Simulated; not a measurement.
A crystal relaxed with r2SCAN in a PAW code has space group Pnma (No. 62) and a = 5.750 Å, b = 7.903 Å, c = 5.518 Å.

```csv
atom,site,x,y,z
La,4c,0.5615,0.7500,0.4844
Rh,4b,0.0000,0.5000,0.5000
Xx,8d,0.2005,0.4506,0.8047
Xx,4c,0.0241,0.2500,0.4033
```

The r2SCAN gap is direct at Γ: 0.84 eV. The lowest empty level at Y lies only 19 meV higher, so the place of the conduction bottom isn't settled. The HSE06 gap is direct at Γ: 2.13 eV. The lowest empty level at Y lies only 21 meV higher, so the place of the conduction bottom isn't settled. PBE gives an indirect gap of 0.570 eV, from Γ to Y–Γ (0.50 of the way from Y); the least direct gap is 0.574 eV at Γ. Least and direct gap differ so little that the kind isn't settled. Meshes: r2SCAN 4×4×6, HSE06 4×2×4, PBE 4×4×6. r2SCAN's ε∞ is 10.1, 9.5 and 9.6 along x, y and z.

Question: Which element is Xx?
A. Se
B. S
C. O
D. Te

Answer: C. Xx is O: LaRhO3 (Pnma) from a database of computed structures. Around La lie 8 O at 2.36–2.76 Å; around Rh lie 6 O at 2.05–2.08 Å; around O lie 2 Rh at 2.07–2.08 Å and 3 La at 2.40–2.76 Å; around O lie 2 Rh at 2.05 Å and 2 La at 2.36–2.46 Å.

Spin-unpolarised throughout; all numbers are computed.

Spin-orbit coupling is left out.

The meshes of the hybrids are coarse, so their gaps aren't converged to the digits shown.

For a response run the program warns that the ground state's bands aren't all converged, so ε∞ carries an extra error.

Timing: 7 timed runs behind this (inputs of 20 atoms) needed 8.2 s to 3.2 min of wall time each (median 36 s), on one NVIDIA H100 GPU, with 2 threads of AMD EPYC 7R13 (Zen 3). For example: r2SCAN single point, 8.2 s; PBE band structure, 14 s; PBE relaxation, 32 s; r2SCAN relaxation, 36 s; HSE06 single point, 3 min. Each time covers all that its run computed. The hosts were shared, and the program was a development build.
